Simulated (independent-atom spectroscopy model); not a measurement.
**SrHgPb: electron backscattering and penetration**

Material: SrHgPb, density 8.952 g/cm³ (from a DFT-relaxed cell). Monte Carlo simulation with 6000 electron tracks, free-atom Dirac elastic cross sections and the Joy-Luo stopping power; no straggling, secondaries or channelling.

Input settings:

```yaml
task: "sem"
elements: ["Sr", "Hg", "Pb"]
counts: [1, 1, 1]
density: 8.952   # g/cm^3
beam_energy: [5, 20, 50]   # keV
tilt: 45   # deg
```

Beam tilt 45° from the normal.

```
beam (keV)  backscatter coefficient  mean exit energy / beam energy  depth holding 99 % of tracks (nm)  median deposition depth (nm)  radius holding 90 % of exits (nm)
         5                     0.52                            0.77                                140                            35                                 70
        20                     0.54                            0.80                               1100                           290                                560
        50                     0.57                            0.82                               4500                          1200                               2400
```

Run: 2.0 s of CPU time on 1 thread of Intel(R) Xeon(R) Processor @ 2.60GHz (shared host), peak memory 0.87 GiB.
